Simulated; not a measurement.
Here is a calculation.

File input.yaml:

```yaml
crystal:
  lattice:
    - [0.0, 3.169, 3.169]
    - [3.169, 0.0, 3.169]
    - [3.169, 3.169, 0.0]
  atoms:
    - { symbol: Ir, position: [0.0, 0.0, 0.0] }
    - { symbol: Sn, position: [0.75, 0.75, 0.75] }
    - { symbol: Sn, position: [0.25, 0.25, 0.25] }
hamiltonian:
  xc: pbesol
  pseudopotentials: { kind: paw }
kpoints:
  mp_grid: { grid: [5, 5, 5] }
scf:
  occupations: { method: fermi_dirac, width: 0.05 }
phonons:
  method: dfpt
```

Potentials or basis: built-in PAW.

Run with:

```bash
$ dft run input.yaml --threads 2 --pin off --max-ram 5632MiB --backend cpu --events-out ev --progress --plain --runs-dir out
```

Problem. Predict the highest phonon frequency at Γ.

Solution. 165 cm⁻¹.

Problem. Estimate the band gap on the k mesh.

Solution. None (metal or under the smearing width).

Phonon frequencies in cm⁻¹ (negative: imaginary):
| q point | frequencies |
| --- | --- |
| (0.000, 0.000, 0.000) | 0 0 0 146 146 146 165 165 165 |

 The run has no spin-orbit coupling, so splittings on Ir are missing.
